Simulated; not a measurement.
**TeO2: which input changes reach the field gradients?**

Cell: a COD entry.

Space group P4_12_12 (No. 92); a = 4.7960, c = 7.6260 Å.

| site | Wyckoff | site symmetry | x | y | z |
| --- | --- | --- | --- | --- | --- |
| Te | 4a | ..2 | 0.0200 | 0.0200 | 0.0000 |
| O | 8b | 1 | 0.1420 | 0.2680 | 0.1820 |

One atom of each set is listed.

Reference run. The numbers come from a DFT calculation (PBE, plane waves and PAW, scalar-relativistic, 420 eV cutoff, Γ-centred 5×5×3 k-points, Fermi–Dirac smearing 0.02 eV).

It gives V_zz (10²¹ V/m²) Te -43.2 (η 0.22), O 12.91 (η 0.42). Each of these runs changes the input as listed (caps on SCF iterations aside):

A. hamiltonian.pseudopotentials: {kind: paw} → {kind: paw, source: dft}; kpoints.mp_grid.grid: [5, 5, 3] → [3, 3, 2]
B. hamiltonian.xc: pbe → rpbe; basis.ecutwfc: not typed → 700 eV

(1) Which of these changes matter for the gradients?

Answers

(1) 

| run | Te V_zz (η) | O V_zz (η) | largest change of a gradient tensor, all atoms | note |
| --- | --- | --- | --- | --- |
| A | -44.0 (0.23) | 12.86 (0.43) | 0.88 | converged; another set of PAW files; cutoff taken 930 eV; mesh coarser than the reference's |
| B | -44.1 (0.22) | 13.13 (0.42) | 0.92 | converged; another functional |

Several of them move the gradients by like amounts.

Run A changes hamiltonian.pseudopotentials, kpoints.mp_grid.grid together, so the table can't tell their shares apart.

Run B changes hamiltonian.xc, basis.ecutwfc together, so the table can't tell their shares apart.

On the reference run: At this cell the principal stresses reach 5 GPa in size with PBE, which can matter for small gradients. The largest force is 0.7 eV/Å, so the atoms aren't at the calculated equilibrium and relaxing them would move these values. Without spin–orbit coupling the gradients at and beside Te can be off by some per cent, at some sites by more.

Timing: 3 timed runs behind this (inputs of 12 atoms) took 18 to 33 s of wall time each, on one thread of Arm Neoverse V2. Launch command: `dft run input.yaml --threads 1 --pin off --max-ram 2560MiB --backend cpu --events-out ev --progress --plain --runs-dir out`. The hosts were shared with other jobs. The program was a development build.
